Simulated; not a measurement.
A plane-wave DFT run (scalar-relativistic PAW potentials unless the input names others): input and command.

```yaml
crystal:
  lattice:
    - [2.9929846055, 0.0, 0.0]
    - [-1.4964923028, 2.5920007015, 0.0]
    - [0.0, 0.0, 23.4649316641]
  atoms:
    - { symbol: Ti, position: [0.0, 0.0, 0.1541867826], spin: 2.0 }
    - { symbol: Ti, position: [0.0, 0.0, 0.6541867826] }
    - { symbol: Ti, position: [0.0, 0.0, 0.3458132174] }
    - { symbol: Ti, position: [0.0, 0.0, 0.8458132174] }
    - { symbol: Ti, position: [0.3333333333, 0.6666666667, 0.0538296581] }
    - { symbol: Ti, position: [0.6666666667, 0.3333333333, 0.5538296581] }
    - { symbol: Ti, position: [0.3333333333, 0.6666666667, 0.4461703419] }
    - { symbol: Ti, position: [0.6666666667, 0.3333333333, 0.9461703419] }
    - { symbol: Al, position: [0.3333333333, 0.6666666667, 0.25] }
    - { symbol: Al, position: [0.6666666667, 0.3333333333, 0.75] }
    - { symbol: "N", position: [0.0, 0.0, 0.0] }
    - { symbol: "N", position: [0.0, 0.0, 0.5] }
    - { symbol: "N", position: [0.6666666667, 0.3333333333, 0.1055294494] }
    - { symbol: "N", position: [0.3333333333, 0.6666666667, 0.6055294494] }
    - { symbol: "N", position: [0.6666666667, 0.3333333333, 0.3944705506] }
    - { symbol: "N", position: [0.3333333333, 0.6666666667, 0.8944705506] }
basis:
  ecutwfc: 420
kpoints:
  mp_grid: { grid: [12, 12, 2] }
hamiltonian:
  xc: pbe
scf:
  occupations: { method: gaussian, width: 0.1 }
  max_iter: 100
output:
  forces: true
  eigenvalues: true
  stress: true
```

```bash
dft run input.yaml --threads 4 --pin off --max-ram 10240MiB --backend cpu --events-out ev --progress --plain --runs-dir out
```

Task: What is wrong with this input?

Result: The program refuses it, because of a moment without spin polarisation (crystal.atoms[0].spin: not typed → 2.0). Without that key it is accepted.

Abridged log:
```
Error: inconsistent input (magnetization.spin_polarized): false but per-atom `spin:`, `per_species`, `initial_magnetization`, `magnetic_field`, or `spin_locking` is set
```